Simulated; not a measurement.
Input of a run:

input.yaml

```yaml
crystal:
  lattice:
    - [4.61507137, 0.0, 0.0]
    - [0.0, 2.9551944, 0.0]
    - [0.0, 0.0, 4.947513]
  atoms:
    - { symbol: Au, position: [0.75, 0.5, 0.67588952] }
    - { symbol: Au, position: [0.25, 0.5, 0.32411048] }
    - { symbol: Ti, position: [0.75, 0.0, 0.17980949] }
    - { symbol: Ti, position: [0.25, 0.0, 0.82019051] }
kpoints:
  mp_grid: { grid: [6, 9, 6] }
scf:
  occupations: { method: fermi_dirac, width: 0.05 }
hamiltonian:
  xc: pbesol
  pseudopotentials: { kind: all_electron, lapw: { basis_error: 0.002 } }
output:
  forces: true
  stress: true
relax:
  f_tol: 0.005
  max_steps: 60
  cell: { p_target: 30 }
```

Potentials or basis: all-electron LAPW, scalar-relativistic.

Run with:

```console
$ dft run input.yaml --threads 2 --pin off --max-ram 8192MiB --backend cpu --events-out ev --progress --plain --runs-dir out
```

Task: Predict the space group after relaxing (to 0.05 Å).

Result: Pmma (No. 51).

Task: Predict the band gap on the k mesh.

Result: None (metal or under the smearing width).

Task: What does it give for the relaxed cell?

Result: a = 4.442 Å, b = 2.646 Å, c = 4.803 Å, α = 90.00°, β = 90.00°, γ = 90.00°.

Step by step:
```
step  energy change (eV)  largest force (eV/Å)  volume (Å³)
   1              0.0000                0.3300        67.48
   2              0.3247                0.1769        58.58
   3              0.7010                0.1693        56.17
   4              0.6461                0.0673        56.35
   5              0.6023                0.0208        56.53
   6              0.6043                0.0178        56.51
   7              0.6165                0.0086        56.44
   8              0.6136                0.0008        56.46
   9              0.6135                0.0007        56.46
```

Caveat: the volume moved by over 15 %. The run has no spin-orbit coupling, so splittings on Au are missing.

The PBEsol cell relaxation behind this (4 atoms in its input) took 2.4 min (wall time) on 2 threads of AMD EPYC 9R45 (Zen 5), with a peak memory of 1 GiB. The host was shared, so the time is rough. The program was a development build.
